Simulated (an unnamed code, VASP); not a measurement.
**Zn36HO36 (bond-centred H+ along c in ZnO): VASP beside the unnamed code**

Wanted: the spread between two codes on one cell, functional and k mesh. The cell is taken from a series of runs on this material, whose earlier steps may have relaxed, scaled, displaced or heated it; both programs get it as it stands.

Calculated with the unnamed code; plane waves, with VASP 6.6.1 beside it; HSE06.

## 1. Set-up

The cell holds 73 atoms: 36 Zn, 36 O and 1 H. Cell: a = 9.839 Å, b = 9.839 Å, c = 10.587 Å, α = 90.0°, β = 90.0°, γ = 120.0°. It derives from ZnO (ZnO (P6_3mc)). Nearest the centre at fractional (0.444, 0.556, 0.368): H73 at 0.35 Å, O54 at 1.02 Å, Zn17 at 2.11 Å, Zn20 at 2.52 Å, Zn8 at 2.52 Å, Zn24 at 2.52 Å, O41 at 2.74 Å, O53 at 2.74 Å. The cell carries charge +1.

## 2. The unnamed code: single point, HSE06

The unnamed code runs on its default PAW (the set named soft_2) files.

A single point takes one fixed geometry, so differences don't come from the geometry; what else differs is listed under the comparison.

Input file input.yaml:

```yaml
crystal:
  lattice:
    - [9.83856037, 0.0, 0.0]
    - [-4.91928019, 8.52044322, 0.0]
    - [0.0, 0.0, 10.58650121]
  atoms:
    - { symbol: Zn, position: [0.111478365, 0.222315716, 0.250122912] }
    - { symbol: Zn, position: [0.221564025, 0.109743789, 0.001040961] }
    - { symbol: O, position: [0.222678633, 0.111973736, 0.190087359] }
    - { symbol: O, position: [0.112049466, 0.223911978, 0.439834542] }
    - { symbol: Zn, position: [0.109129206, 0.218132715, 0.749866188] }
    - { symbol: Zn, position: [0.221949161, 0.110523471, 0.499448705] }
    - { symbol: O, position: [0.222037129, 0.110698197, 0.688255345] }
    - { symbol: O, position: [0.10910314, 0.218445118, 0.938329398] }
    - { symbol: Zn, position: [0.11147698, 0.556143144, 0.250124074] }
    - { symbol: Zn, position: [0.208421024, 0.437700545, -0.009374204] }
    - { symbol: O, position: [0.219029815, 0.443006301, 0.183772337] }
    - { symbol: O, position: [0.112050184, 0.555113694, 0.439835461] }
    - { symbol: Zn, position: [0.109130389, 0.557974528, 0.749865919] }
    - { symbol: Zn, position: [0.207261099, 0.437117729, 0.510847848] }
    - { symbol: O, position: [0.222303849, 0.444640686, 0.697257603] }
    - { symbol: O, position: [0.109101863, 0.557636872, 0.938328974] }
    - { symbol: Zn, position: [0.111251401, 0.889115941, 0.249629908] }
    - { symbol: Zn, position: [0.221565104, 0.77879961, 0.001038652] }
    - { symbol: O, position: [0.222677824, 0.777684647, 0.190086059] }
    - { symbol: O, position: [0.111248981, 0.889114091, 0.438659041] }
    - { symbol: Zn, position: [0.111248696, 0.889113616, 0.750063652] }
    - { symbol: Zn, position: [0.2219475, 0.77840257, 0.499446846] }
    - { symbol: O, position: [0.222035444, 0.778315998, 0.688253257] }
    - { symbol: O, position: [0.111247056, 0.889112799, 0.939261901] }
    - { symbol: Zn, position: [0.444221458, 0.222310919, 0.250117683] }
    - { symbol: Zn, position: [0.556366279, 0.111672415, 0.001628594] }
    - { symbol: O, position: [0.555415354, 0.111198845, 0.190486566] }
    - { symbol: O, position: [0.445235644, 0.223915375, 0.439827951] }
    - { symbol: Zn, position: [0.44238422, 0.218138622, 0.7498528] }
    - { symbol: Zn, position: [0.556131905, 0.111551972, 0.498777858] }
    - { symbol: O, position: [0.556229758, 0.111603169, 0.687804361] }
    - { symbol: O, position: [0.442723624, 0.218442608, 0.93831682] }
    - { symbol: Zn, position: [0.444608677, 0.555801476, 0.16952943] }
    - { symbol: Zn, position: [0.562667702, 0.437695248, -0.009385337] }
    - { symbol: O, position: [0.557378181, 0.442993874, 0.183757123] }
    - { symbol: O, position: [0.444540588, 0.555748799, 0.465041688] }
    - { symbol: Zn, position: [0.444575136, 0.555775669, 0.756023519] }
    - { symbol: Zn, position: [0.563214432, 0.437134977, 0.510817512] }
    - { symbol: O, position: [0.555709157, 0.444646006, 0.697234876] }
    - { symbol: O, position: [0.444586928, 0.555784584, 0.953148067] }
    - { symbol: Zn, position: [0.444220699, 0.888892336, 0.250116697] }
    - { symbol: Zn, position: [0.562670435, 0.791956755, -0.00938972] }
    - { symbol: O, position: [0.557383832, 0.781377473, 0.183749673] }
    - { symbol: O, position: [0.445234046, 0.888293365, 0.43982621] }
    - { symbol: Zn, position: [0.442384046, 0.891218739, 0.749846642] }
    - { symbol: Zn, position: [0.563208087, 0.793041454, 0.510805269] }
    - { symbol: O, position: [0.555707285, 0.778035772, 0.697224998] }
    - { symbol: O, position: [0.442723536, 0.891261139, 0.938310525] }
    - { symbol: Zn, position: [0.777912794, 0.222445182, 0.249965316] }
    - { symbol: Zn, position: [0.888687651, 0.111673884, 0.001634304] }
    - { symbol: O, position: [0.88917114, 0.111204267, 0.190491301] }
    - { symbol: O, position: [0.777907616, 0.222441446, 0.439030194] }
    - { symbol: Zn, position: [0.777911518, 0.222444244, 0.749993826] }
    - { symbol: Zn, position: [0.888791219, 0.111548844, 0.498782976] }
    - { symbol: O, position: [0.888752187, 0.111603149, 0.687808381] }
    - { symbol: O, position: [0.777914234, 0.222446792, 0.939746705] }
    - { symbol: Zn, position: [0.778059521, 0.556145791, 0.250121063] }
    - { symbol: Zn, position: [0.888686496, 0.443991949, 0.001636666] }
    - { symbol: O, position: [0.889168501, 0.444945268, 0.190493445] }
    - { symbol: O, position: [0.776436307, 0.55511844, 0.439831077] }
    - { symbol: Zn, position: [0.782215747, 0.557974837, 0.749851218] }
    - { symbol: Zn, position: [0.888792723, 0.444217851, 0.498785368] }
    - { symbol: O, position: [0.888751721, 0.444125851, 0.687810515] }
    - { symbol: O, position: [0.781920493, 0.557637131, 0.938314942] }
    - { symbol: Zn, position: [0.778060781, 0.888895232, 0.250119062] }
    - { symbol: Zn, position: [0.890614556, 0.778797673, 0.0010331] }
    - { symbol: O, position: [0.888394137, 0.77768662, 0.190082652] }
    - { symbol: O, position: [0.776435442, 0.88829211, 0.439828089] }
    - { symbol: Zn, position: [0.782213135, 0.891216863, 0.749845657] }
    - { symbol: Zn, position: [0.889837578, 0.778406803, 0.499444159] }
    - { symbol: O, position: [0.889663994, 0.778320082, 0.688249601] }
    - { symbol: O, position: [0.781922128, 0.891263901, 0.938309357] }
    - { symbol: H, position: [0.444471634, 0.555695269, 0.40169858] }
total_charge: 1
basis:
  ecutwfc: 420
  xc_grid: 2
hamiltonian:
  xc: hse06
kpoints:
  mp_grid: { grid: [1, 1, 1] }
scf:
  occupations: { method: fermi_dirac, width: 0.01 }
  max_iter: 120
output:
  forces: true
checkpoint:
  read: "../relax.run"
```

Command:

```bash
> dft run input.yaml --threads 32 --pin off --max-ram 84787MiB --backend cuda --events-out ev --progress --plain --runs-dir out --max-vram 78GiB
```

The program printed:

```text
Warning: checkpoint.read: the run can stay near the saved state's solution: 2 site(s) moved relative to the saved geometry (max |Δs| = 2.565e-2 fractional); the SCF starts from the saved state under ` [...]
[...]
Engine: dft, aarch64-unknown-linux-gnu
[...]
Pseudopotential: Zn, paw, valence charge 12, recommended cutoff 420 eV (normal), Zn.paw
Pseudopotential: O, paw, valence charge 6, recommended cutoff 420 eV (normal), O.paw
Pseudopotential: H, paw, valence charge 1, recommended cutoff 420 eV (normal), H.paw
Functional definition: HSE06
[...]
Crystal: 73 atoms, lattice volume = 887.455 Å³
Basis set: ecut = 420 eV, 17351 PW (Γ), exchange–correlation on 144×144×144 points (8 copies of the dense FFT grid, shifted against one another)
Bands: 397, of which v1, the nominal top of the filled ones, is band 324 counted from 1 (323 counted from 0)
[...]
Space group: P1 (ITA 1), of the structure as read, at distance tolerance 9.6e-5 Å
k-points: 1
[...]
SCF iter   1: F=—  HF=-139938.354240 eV  |Δ(HF+E_count)|=         —  Δρ=3.62e-6  dr2=5.09e-8  Hψ=1045
[...]
SCF iter   2: F=-139938.354240 eV  HF=-139938.354240 eV  |Δ(HF+E_count)|=   1.66e-8  Δρ=1.47e-6  dr2=9.66e-9  Hψ=859
SCF 4 converged in 2 iterations: F = -139938.354240 eV  dr2 = 9.66e-9
[...]
hybrid outer 3: dexx = +5.040e-9 eV, tail = 2.12e-8 eV, Δε = 5.97e-5 eV (about 2.41e-5 eV left of the loop's levels), ΔF = 4.30e-4 eV/Å (tail 4.50e-4)
hybrid SCF converged: 3 outer / 14 inner (+7 warm-up), last move |dexx| = 5.04e-9 eV, tail = 2.12e-8 eV
[...]
Free energy (F): -139938.354240 eV
[...]
Fermi energy:    6.735866 eV
--- Per-component energies (eV) ---
[...]
--- Forces (eV/Å), atoms counted from 1 ---
[...]
--- Band table (eV) ---
[...]
```

It took 6.9 s on 1 × NVIDIA GB200 (shared by up to 2 runs) with 32 threads of Arm Neoverse V2, shared host; peak memory 1.9 GiB.

## 3. VASP: single point, HSE06

The same cell, functional, mesh and smearing now go to VASP, with its own data sets.

Lines of VASP's logs that name or quote its potential files are left out.

The run reads the wave functions of an earlier VASP run, which isn't shown here.

Input file INCAR:

```
SYSTEM = Zn36HO36
PREC = Accurate
ENCUT = 520
EDIFF = 1E-06
NELM = 100
ISMEAR = -1
SIGMA = 0.01
LREAL = Auto
ALGO = Normal
LHFCALC = .TRUE.
AEXX = 0.25
GGA = PE
HFSCREEN = 0.208
LASPH = .TRUE.
NELECT = 648
NBANDS = 375
PRECFOCK = Fast
LORBIT = 11
LWAVE = .FALSE.
LCHARG = .FALSE.
ISIF = 2
```

Input file POSCAR:

```
Zn36HO36
1.0
    9.8385603707      0.0000000000      0.0000000000
   -4.9192801853      8.5204432177      0.0000000000
    0.0000000000      0.0000000000     10.5865012063
Zn O H
36 36 1
Direct
    0.1114783650      0.2223157160      0.2501229120
    0.2215640250      0.1097437890      0.0010409610
    0.1091292060      0.2181327150      0.7498661880
    0.2219491610      0.1105234710      0.4994487050
    0.1114769800      0.5561431440      0.2501240740
    0.2084210240      0.4377005450      0.9906257960
    0.1091303890      0.5579745280      0.7498659190
    0.2072610990      0.4371177290      0.5108478480
    0.1112514010      0.8891159410      0.2496299080
    0.2215651040      0.7787996100      0.0010386520
    0.1112486960      0.8891136160      0.7500636520
    0.2219475000      0.7784025700      0.4994468460
    0.4442214580      0.2223109190      0.2501176830
    0.5563662790      0.1116724150      0.0016285940
    0.4423842200      0.2181386220      0.7498528000
    0.5561319050      0.1115519720      0.4987778580
    0.4446086770      0.5558014760      0.1695294300
    0.5626677020      0.4376952480      0.9906146630
    0.4445751360      0.5557756690      0.7560235190
    0.5632144320      0.4371349770      0.5108175120
    0.4442206990      0.8888923360      0.2501166970
    0.5626704350      0.7919567550      0.9906102800
    0.4423840460      0.8912187390      0.7498466420
    0.5632080870      0.7930414540      0.5108052690
    0.7779127940      0.2224451820      0.2499653160
    0.8886876510      0.1116738840      0.0016343040
    0.7779115180      0.2224442440      0.7499938260
    0.8887912190      0.1115488440      0.4987829760
    0.7780595210      0.5561457910      0.2501210630
    0.8886864960      0.4439919490      0.0016366660
    0.7822157470      0.5579748370      0.7498512180
    0.8887927230      0.4442178510      0.4987853680
    0.7780607810      0.8888952320      0.2501190620
    0.8906145560      0.7787976730      0.0010331000
    0.7822131350      0.8912168630      0.7498456570
    0.8898375780      0.7784068030      0.4994441590
    0.2226786330      0.1119737360      0.1900873590
    0.1120494660      0.2239119780      0.4398345420
    0.2220371290      0.1106981970      0.6882553450
    0.1091031400      0.2184451180      0.9383293980
    0.2190298150      0.4430063010      0.1837723370
    0.1120501840      0.5551136940      0.4398354610
    0.2223038490      0.4446406860      0.6972576030
    0.1091018630      0.5576368720      0.9383289740
    0.2226778240      0.7776846470      0.1900860590
    0.1112489810      0.8891140910      0.4386590410
    0.2220354440      0.7783159980      0.6882532570
    0.1112470560      0.8891127990      0.9392619010
    0.5554153540      0.1111988450      0.1904865660
    0.4452356440      0.2239153750      0.4398279510
    0.5562297580      0.1116031690      0.6878043610
    0.4427236240      0.2184426080      0.9383168200
    0.5573781810      0.4429938740      0.1837571230
    0.4445405880      0.5557487990      0.4650416880
    0.5557091570      0.4446460060      0.6972348760
    0.4445869280      0.5557845840      0.9531480670
    0.5573838320      0.7813774730      0.1837496730
    0.4452340460      0.8882933650      0.4398262100
    0.5557072850      0.7780357720      0.6972249980
    0.4427235360      0.8912611390      0.9383105250
    0.8891711400      0.1112042670      0.1904913010
    0.7779076160      0.2224414460      0.4390301940
    0.8887521870      0.1116031490      0.6878083810
    0.7779142340      0.2224467920      0.9397467050
    0.8891685010      0.4449452680      0.1904934450
    0.7764363070      0.5551184400      0.4398310770
    0.8887517210      0.4441258510      0.6878105150
    0.7819204930      0.5576371310      0.9383149420
    0.8883941370      0.7776866200      0.1900826520
    0.7764354420      0.8882921100      0.4398280890
    0.8896639940      0.7783200820      0.6882496010
    0.7819221280      0.8912639010      0.9383093570
    0.4444716340      0.5556952690      0.4016985800
```

Input file KPOINTS:

```
Automatic mesh
0
Gamma
1 1 1
0 0 0
```

Potentials, in the order of the species: Zn, O and H (PBE family, release 64).

Command:

```bash
> export OMP_NUM_THREADS=3
> mpirun -np 1 vasp_gam
```

The program printed:

```text
[banner, memory and clock lines left out]
running    1 mpi-ranks, on    1 nodes
[...]
Offloading initialized ...    1 GPUs detected
[...]
LDA part: xc-table for (Slater+PW92), standard interpolation
|                                                                             |
|           W    W    AA    RRRRR   N    N  II  N    N   GGGG   !!!           |
|           W    W   A  A   R    R  NN   N  II  NN   N  G    G  !!!           |
|           W    W  A    A  R    R  N N  N  II  N N  N  G       !!!           |
|           W WW W  AAAAAA  RRRRR   N  N N  II  N  N N  G  GGG   !            |
|           WW  WW  A    A  R   R   N   NN  II  N   NN  G    G                |
|           W    W  A    A  R    R  N    N  II  N    N   GGGG   !!!           |
|                                                                             |
|     The distance between some ions is very small. Please check the          |
|     nearest-neighbor list in the OUTCAR file.                               |
|     I HOPE YOU KNOW WHAT YOU ARE DOING!                                     |
|                                                                             |

 found WAVECAR, reading the header
 POSCAR, INCAR and KPOINTS ok, starting setup
[...]
reading WAVECAR
 the WAVECAR file was read successfully
 initial charge from wavefunction
 entering main loop
       N       E                     dE             d eps       ncg     rms          rms(c)
DAV:   1    -0.408045228596E+03   -0.40805E+03   -0.25953E+01   940   0.450E+01    0.103E+01
DAV:   2    -0.407967648940E+03    0.77580E-01   -0.12457E+01   932   0.152E+01    0.343E+00
DAV:   3    -0.408009228584E+03   -0.41580E-01   -0.10487E+00  1052   0.456E+00    0.190E+00
DAV:   4    -0.408014920159E+03   -0.56916E-02   -0.16656E-01   804   0.108E+00    0.106E+00
[...]
DAV:  13    -0.408006294432E+03    0.19616E-05   -0.11644E-06   500   0.634E-03    0.106E-02
DAV:  14    -0.408006293232E+03    0.12004E-05   -0.11016E-06   476   0.480E-03    0.663E-03
DAV:  15    -0.408006292511E+03    0.72029E-06   -0.60043E-07   460   0.463E-03
   1 F= -.40800629E+03 E0= -.40800629E+03  d E =-.196624E-11
```

Hardware: 1 × NVIDIA H100 80GB HBM3 (shared with other runs) with 1 MPI rank × 3 threads of AMD EPYC 7R13 (Zen 3), shared host.

Parts of OUTCAR (step 3):

```text
  FREE ENERGIE OF THE ION-ELECTRON SYSTEM (eV)
  ---------------------------------------------------
  free  energy   TOTEN  =      -408.0062925115 eV

  energy  without entropy=     -408.0062925115  energy(sigma->0) =     -408.00629251
```

The run ends at a pressure of -1.05 GPa, with forces up to 53 eV/Å.

## 4. Differences

Known differences besides the potentials themselves: exact exchange at q = 0 is treated differently, which shows on coarse meshes; VASP keeps PBE cores, the unnamed code makes them for the functional; the cutoff is 420 eV in the unnamed code and 520 eV in VASP (PREC = Accurate, projectors in real space); VASP takes a coarser grid for exact exchange (PRECFOCK = Fast). Total energies have different zeros and are not compared.

Compared:

| quantity | unnamed code | VASP | difference |
| --- | --- | --- | --- |
| gap on the k mesh (eV) | 2.487 | 2.455 | +0.032 |

Forces on 7 of the 73 atoms, those with the largest forces and the largest differences (eV/Å; atoms numbered as in POSCAR):

| atom | unnamed code x, y, z | VASP x, y, z |
| --- | --- | --- |
| Zn8 | -0.030, -0.017, 0.055 | -0.017, -0.010, 0.069 |
| Zn17 | 0.000, 0.000, 0.214 | 0.000, 0.000, 0.228 |
| Zn20 | 0.030, -0.017, 0.055 | 0.019, -0.011, 0.069 |
| O41 | -0.034, -0.020, -0.002 | -0.062, -0.034, 0.014 |
| O54 | 0.029, 0.032, 47.030 | 0.032, 0.036, 52.283 |
| O57 | 0.000, 0.039, -0.002 | 0.000, 0.071, 0.015 |
| H73 | -0.028, -0.031, -47.347 | -0.030, -0.036, -52.716 |

The forces differ by 508 meV/Å r.m.s., which is 10.1 % of the r.m.s. force of 5.017 eV/Å (both taken over all components). A gap on the mesh is an upper bound, since the band edges may lie between its points. The cell carries a charge of +1 e against a uniform background, so its pressure also hangs on how the neutralising background is counted, and in a defect's cell a gap may be the spacing between its levels.

## 5. Summary of results

| Item | Value |
| --- | --- |
| r.m.s. force difference (single point, HSE06) | 10 % of the r.m.s. force |

**Reading.** The r.m.s. force difference is 10 % of the r.m.s. force (single point, HSE06), beyond the 3 % picked in this series as the mark of a large difference. What causes the difference of the single point, HSE06 pair stays open here. Such differences can come from data sets, numerical settings and the points named under the comparisons, not from the functional's error against experiment.

[Lines on the potential files, build, host, timing and source positions are cut from VASP's logs without a mark.]

[Logs are printed without paths, hosts, clocks, repeated set-up lines and the standing remarks that a program may print on its own settings, such as how far it seeks lower states.]

[Hosts, paths, dates, database ids (printed as entryN), source tags and the programs' standing remarks are cut or masked in the printed files.]

[VASP runs that did not converge can be left out without a line of their own.]
